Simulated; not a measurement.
# ZnCdSeS: equation of state with LDA

ZnCdSeS:

```
Cd Se Zn S
1.0
     4.10752    0.00000    0.00000
    -2.05376    3.55722    0.00000
     0.00000    0.00000    6.82765
Cd Se Zn S
1 1 1 1
Direct
  0.00000 0.00000 0.51697
  0.33333 0.66667 0.35357
  0.33333 0.66667 0.98950
  0.00000 0.00000 0.89196
```

The cell comes from a database or a generator and needn't be the stable form of this composition.

```json
{
 "Program": "unnamed code",
 "Task": "equation of state",
 "Functional": "LDA",
 "Potentials or basis": "all-electron LAPW, scalar-relativistic",
 "Basis error allowed": "0.002 eV/atom",
 "k mesh": "8 × 8 × 4",
 "Occupations": "fermi-dirac, width 0.05 eV",
 "Spin": "no spin polarisation"
}
```

```json
{"Equilibrium volume": "22.66 Å³/atom (rough: see the caveat)", "Bulk modulus at fixed shape and positions": "70 GPa (rough)"}
```

Energy against volume, from the lowest point:
| volume (Å³/atom) | energy (meV/atom) |
| --- | --- |
| 23.444 | 0.00 |
| 23.943 | 8.72 |
| 24.442 | 20.93 |
| 24.940 | 36.20 |
| 25.439 | 54.17 |
| 25.938 | 74.53 |
| 26.437 | 96.99 |

All runs of the series together: 5.9 min on 2 threads of Intel(R) Xeon(R) Platinum 8488C (Sapphire Rapids), on a shared host.

Caveat: the minimum lies near or beyond the end of the volumes run; the cell was scaled at fixed shape and fractional positions, which overstates the stiffness of a crystal with free parameters, most of all of layers and chains.
